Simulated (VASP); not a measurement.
Write the native input for VASP 6.6.1 that does the following.

* Task: single point
* Functional: PBEsol
* Potentials or basis: VASP PAW PBE potentials, release 64 (Li_sv, Br)
* Cutoff: 520 eV
* k mesh: 5 × 5 × 3
* Occupations: methfessel-paxton, width 0.01 eV
* Spin: no spin polarisation
* Dipole correction: no
* Further INCAR settings: ALGO = Normal; EDIFF = 1e-07; NBANDS = 18

The structure of LiBr lies in POSCAR:

```
LiBr
1.0
    4.1334274498      0.0000000000      0.0000000000
   -2.0667137249      3.5796531762      0.0000000000
    0.0000000000      0.0000000000      6.6205666520
Li Br
2 2
Direct
    0.6666666667      0.3333333333      0.8778545971
    0.3333333333      0.6666666667      0.3778545971
    0.6666666667      0.3333333333      0.4971434029
    0.3333333333      0.6666666667      0.9971434029
```

The cell comes from a database or a generator and needn't be the stable form of this composition.

One way to write it, as run:

INCAR

```
ALGO = Normal
EDIFF = 1E-7
ENCUT = 520
GGA = PS
ISIF = 2
ISMEAR = 1
LASPH = True
LCHARG = True
LELF = True
LREAL = False
LVHAR = True
LWAVE = False
NBANDS = 18
NELM = 100
PREC = Accurate
SIGMA = 0.01
```

KPOINTS

```
k-points
0
Gamma
  5 5 3
```

Potentials or basis: VASP PAW PBE potentials, release 64 (Li_sv, Br).

Run with:

```console
$ cat potpaw_PBE.64/Li_sv/POTCAR potpaw_PBE.64/Br/POTCAR > POTCAR
$ mpirun -np 1 vasp_std > vasp.out
```

It gave:

The band gap on the k mesh is 4.83 eV, direct.

Run time: 14 s on 1 thread of AMD EPYC 9R45 96-Core Processor (Zen 5), with other jobs on the host, peak memory 0.18 GiB.
